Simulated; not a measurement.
How the vibrations of ZnPt change with volume

Method: DFT PBEsol, scalar-relativistic, plane waves, PAW. Settings: 420 eV plane-wave cutoff, Γ-centred 14×14×12 mesh, Fermi-Dirac smearing of 0.15 eV. No spin polarisation. Phonons by linear response, acoustic sum rule imposed.

Relaxed structure:
```
Zn Pt
1.0
     2.83254    0.00000    0.00000
     0.00000    2.83254    0.00000
     0.00000    0.00000    3.48024
Zn Pt
1 1
Direct
  0.50000 0.50000 0.50000
  0.00000 0.00000 0.00000
```

In a metal, frequencies depend on the k mesh and the smearing, soft modes most. Spin–orbit coupling is left out, which can shift energies with elements as heavy as these.

Cells at 0.98 and 1.02 times the equilibrium volume were relaxed in shape and atoms as far as symmetry leaves them free; γ = −d ln ν / d ln V, modes matched by rank.

Problem. Give the optical frequencies at Γ (cm⁻¹) at the three volumes and the mode Grüneisen parameters.

Solution.
| 0.98 V | V | 1.02 V | γ | degeneracy |
| --- | --- | --- | --- | --- |
| 169 | 159 | 150 | 2.85 | 2 |
| 217 | 206 | 194 | 2.74 | 1 |

Problem. What pressures hold the two strained cells, and what bulk modulus follows?

Solution. 4.30 GPa at 0.98 V and -3.80 GPa at 1.02 V, so B = −dP/d ln V ≈ 202 GPa.

Wall time of the runs, where recorded: PBEsol fixed-volume relaxation (2 runs, 2 atoms), 24 to 26 s each; PBEsol cell relaxation (2 atoms), 33 s; PBEsol phonon run (3 runs), 71 to 75 s each. They ran on one thread of Arm Neoverse V2. This isn't a like-for-like benchmark. The hosts were shared, so the times are rough. The program was a development build.
